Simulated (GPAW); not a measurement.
## AgPd in GPAW: the effect of dispersion correction

The system is AgPd.

```
Ag Pd
1.0
     1.41194    0.81519    4.63436
    -1.41194    0.81519    4.63436
     0.00000   -1.63037    4.63436
Ag Pd
1 1
Direct
  0.00000 0.00000 0.00000
  0.50000 0.50000 0.50000
```

The cell comes from a database or a generator and needn't be the stable form of this composition.

- Program: GPAW 26.7.0
- Functional: revPBE
- Potentials or basis: the program's PAW data sets (release 1.2.1) made for this functional
- Cutoff: 510 eV
- Basis: pw
- k mesh: 7 × 7 × 7
- Occupations: fermi-dirac, width 0.05 eV
- Spin: no spin polarisation
- Task of each run: phonons

The series moves dispersion correction from these settings.

| dispersion correction | lowest optical (cm^-1) | energy per atom (eV/atom) | volume per atom (A^3/atom) | highest frequency (cm^-1) | pressure (GPa) |
| --- | --- | --- | --- | --- | --- |
| none | 81.36 | -2.96 | 16.84 | 180.7 | -0.01673 |
| D3 | 89.95 | -3.822 | 15.58 | 215.3 | -0.01165 |
| D3(BJ) | 98.19 | -4.141 | 15.36 | 229.3 | -0.0191 |
| D4 | 93.02 | -3.833 | 15.78 | 215.2 | -0.01829 |
| D3(BJ)-ATM | ? | ? | ? | ? | ? |
| D3(op) | 95.23 | -3.939 | 15.6 | 221.3 | -0.00171 |

Question: What does the run at D3(BJ)-ATM give?

Answer: Lowest optical (cm^-1) 96.28; energy per atom (eV/atom) -4.067; volume per atom (A^3/atom) 15.52; highest frequency (cm^-1) 224; pressure (GPa) -0.006376.

Caveat: the k mesh is coarse (spacing up to 0.37 Å⁻¹), so the values aren't converged.

Timing: the GPAW run behind this (2 atoms in its input) took 68 min of wall time on one thread of Arm Neoverse V1. The host was shared, so the time is rough.
